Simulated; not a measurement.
## PbSe with Cu replacing Pb: Gradients around a point defect

Defect: Cu replacing Pb, cell charge -1, 54 atoms; a supercell of PbSe (rock salt type, Fm-3m) built from a structure deposited in the COD, with the ions relaxed around the defect (PBE).

Space group Fm-3m (No. 225); a = 18.3639 Å.

```csv
site,Wyckoff,site symmetry,x,y,z
Cu,4a,m-3m,0.0000,0.0000,0.0000
Pb2,48h,m.m2,0.1645,0.1645,0.0000
Pb5,32f,.3m,0.3338,0.1662,0.1662
Pb15,24e,4m.m,0.5000,0.5000,0.3297
Se28,32f,.3m,0.1667,0.1667,0.1667
Se30,24e,4m.m,0.5000,0.5000,0.1531
Se32,48i,m.m2,0.5000,0.3333,0.3333
Se41,4b,m-3m,0.5000,0.5000,0.5000
```

One atom of each set is listed; the run and its k-mesh use a cell of 54 atoms with edges of 12.99, 12.99, 12.99 Å.

Method: Kohn–Sham DFT, PBE, plane waves and PAW, scalar-relativistic, 420 eV cutoff, Γ-centred 2×2×2 k-points, Fermi–Dirac smearing 0.01 eV, cell charge -1.

C_Q = eQV_zz/h, which is 24.18 MHz for Q = 1 b and V_zz = 10²¹ V/m²; η = (V_xx − V_yy)/V_zz.

Moments used: Q(63Cu) = -220.0 mb. A dash for C_Q marks nuclei without such a moment.

**Question.** List the sites by distance from the defect with their parameters.

**Answer.** The run is not spin-polarised.

```json
{"site": "Cu", "atoms alike": "1", "distance (Å)": "0.00", "V_zz (10²¹ V/m²)": "0.00", "η": "–", "C_Q (MHz)": "0"}
{"site": "Se30", "atoms alike": "6", "distance (Å)": "2.81", "V_zz (10²¹ V/m²)": "-1.89", "η": "0.00", "C_Q (MHz)": "–"}
{"site": "Pb2", "atoms alike": "12", "distance (Å)": "4.27", "V_zz (10²¹ V/m²)": "-1.82", "η": "0.53", "C_Q (MHz)": "–"}
{"site": "Se28", "atoms alike": "8", "distance (Å)": "5.30", "V_zz (10²¹ V/m²)": "0.60", "η": "0.00", "C_Q (MHz)": "–"}
{"site": "Pb15", "atoms alike": "6", "distance (Å)": "6.05", "V_zz (10²¹ V/m²)": "4.03", "η": "0.00", "C_Q (MHz)": "–"}
{"site": "Se32", "atoms alike": "12", "distance (Å)": "6.84", "V_zz (10²¹ V/m²)": "-2.03", "η": "0.10", "C_Q (MHz)": "–"}
{"site": "Pb5", "atoms alike": "8", "distance (Å)": "7.50", "V_zz (10²¹ V/m²)": "0.091", "η": "0.00", "C_Q (MHz)": "–"}
{"site": "Se41", "atoms alike": "1", "distance (Å)": "9.18", "V_zz (10²¹ V/m²)": "0.00", "η": "–", "C_Q (MHz)": "–"}
```

In the pure host every site is cubic and has no gradient, so all of these come from the defect and its images.

The impurity has 6 Se at 2.81 Å.

The defect repeats with the cell of 54 atoms, so it feels its images. Se32, Pb5 and Se41 lie about as near to a second image as to the first, so V_zz and η there (zeros too) aren't those beside a lone defect. The relaxation keeps the site symmetry m-3m of the start, so the impurity can't leave its site; a start off the site could end lower. A uniform background compensates the cell's charge. Spin–orbit coupling is left out, which by the program's warning shifts gradients at and beside heavy atoms such as Pb by some per cent, and by up to a factor of two. With a gap of 0.4 eV on this mesh, small gradients can still move by 0.1 × 10²¹ V/m² or more as the k-mesh gets denser.

The relaxation (5 steps) took 2.3 min of wall time (8.7 min of CPU time) and 7.8 GiB at its peak, on 4 threads of Intel Xeon 6975P-C (Granite Rapids) (x86_64; 16 cores open to the job, memory cap 10.0 GiB, no GPU), a shared host with a load of 0.4 a core.
